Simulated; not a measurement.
CoNiO2: the effect of functional

Crystal: CoNiO2.

```
Ni Co O
1.0
     3.01433    0.00000    0.00000
     0.00000    3.01433    0.00000
     0.00000    0.00000    4.22229
Ni Co O
1 1 2
Direct
  0.00000 0.00000 0.00000
  0.50000 0.50000 0.50000
  0.00000 0.00000 0.50000
  0.50000 0.50000 0.00000
```

The cell comes from a database or a generator and needn't be the stable form of this composition.

Alike in all runs:

| Property | Result |
| --- | --- |
| Program | unnamed code |
| Task | band structure |
| Potentials or basis | all-electron LAPW, scalar-relativistic |
| Cutoff | 340 eV (chosen from the basis error) |
| Basis error allowed | 0.002 eV/atom |
| k mesh | 9 × 9 × 6 |
| Occupations | fermi-dirac, width 0.05 eV |
| Spin | collinear spin, ferromagnetic start |
| Starting moments | [1.0, 2.0, 0.0, 0.0] μB |

One run gave: pressure -11.8 GPa; moment 4.56 μB. Which functional did it use?
A. PBEsol
B. r2SCAN
C. LDA

A.

| functional | pressure (GPa) | moment (μB) |
| --- | --- | --- |
| PBEsol | -11.8 | 4.56 |
| LDA | -22.3 | 3.62 |
| r2SCAN | -3.9 | 5.00 |

Wall time of the runs with 4 atoms in the input: LDA band structure, 35 s; PBEsol band structure, 38 s; r2SCAN band structure, 8.8 min. They ran on 4 threads of Intel Xeon Platinum 8259CL (Skylake/Cascade Lake). This isn't a like-for-like benchmark. The hosts were shared, and the program was a development build.
